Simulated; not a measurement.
# PIr2: a hydrostatic pressure series

An exercise on one series of results from a longer session: the logs are not shown, and one member is left open.

Method: DFT PBEsol, scalar-relativistic, plane waves, PAW.

1 further run of the same task is left out (set aside as unsound or not needed).

## Starting point

The structure is cubic, space group Fm-3m (No. 225). The conventional cell has a = 5.533 Å, b = 5.533 Å, c = 5.533 Å, α = 90.00°, β = 90.00°, γ = 90.00°. P (site symmetry m-3m) has 8 Ir at 2.40 Å in its first shell of neighbours. Ir (site symmetry -43m) is surrounded by 4 P at 2.40 Å.

As a file:

```
P Ir
1.0
     0.00000    2.76634    2.76634
     2.76634    0.00000    2.76634
     2.76634    2.76634    0.00000
P Ir
1 2
Direct
  0.00000 0.00000 0.00000
  0.25000 0.25000 0.25000
  0.75000 0.75000 0.75000
```

It is the result of an earlier relaxation at this level (volume 14.11 Å³/atom; gap on the mesh: none (metal)).

The first run:

The input, input.yaml:

```yaml
crystal:
  lattice:
    - [0.0, 2.7754001682, 2.7754001682]
    - [2.7754001682, 0.0, 2.7754001682]
    - [2.7754001682, 2.7754001682, 0.0]
  atoms:
    - { symbol: P, position: [0.0, 0.0, 0.0] }
    - { symbol: Ir, position: [0.25, 0.25, 0.25] }
    - { symbol: Ir, position: [0.75, 0.75, 0.75] }
basis:
  ecutwfc: 420
kpoints:
  mp_grid: { grid: [14, 14, 14] }
hamiltonian:
  xc: pbesol
scf:
  occupations: { method: gaussian, width: 0.1 }
output:
  forces: true
  stress: true
  eigenvalues: true
  write_density: true
  write_potential: true
  elf: true
  volumetric_format: npy
relax:
  adjacent_minimum: "off"
  f_tol: 0.008
  max_steps: 50
  cell: { stress_tol: 0.08, p_target: -1.0 }
```

The run is started by

```
$ dft run input.yaml --threads 1 --pin off --max-ram 2560MiB --backend cpu --events-out ev --progress --plain --runs-dir out
```

Steps of the session up to this table: Target pressure -1 GPa; Relaxing at 1 GPa; Target pressure 4 GPa; Target pressure 12 GPa; Relaxing at 25 GPa; 50 GPa; 90 GPa.

One of the session's tables, all rows but one given; the rest of the session is left out.

Lengths are those of the vectors of the cell that was run:

```
P (GPa)  V (Å³/atom)  a (Å)  b (Å)  c (Å)  ΔH (eV/atom)
     -1        14.16  3.917  3.917  3.917        -0.088
      0        14.11  3.912  3.912  3.912         0.000
      1            ?      ?      ?      ?             ?
      4        13.93  3.896  3.896  3.896         0.350
     12        13.61  3.866  3.866  3.866         1.038
     25        13.17  3.823  3.823  3.823         2.124
     50        12.49  3.756  3.756  3.756         4.123
     90        11.70  3.675  3.675  3.675         7.138
```

Q: Estimate the row for P (GPa) = 1 from the others.

Worked estimate for «V (Å³/atom)». A straight line through the neighbours (0, 14.11) and (4, 13.93) gives 14.11 + (13.93 − 14.11) × (1 − 0) / (4 − 0) = 14.06; a parabola fitted to 4 rows on both sides gives 14.06.

The run gave: V (Å³/atom): 14.07; a (Å): 3.908; b (Å): 3.908; c (Å): 3.908; ΔH (eV/atom): 0.088. In «V (Å³/atom)» the line misses by -0.01 and the parabola by -0.01.

ΔH is E + PV over the energy at zero pressure; a, b and c are the vectors of the computed cell. 

Time and hardware: 7 of the runs behind this (inputs of 3 atoms) took 9.8 to 20 s of wall time each (median 18 s), on one thread of Arm Neoverse V2. The hosts were shared, so the times are rough. The program was a development build.
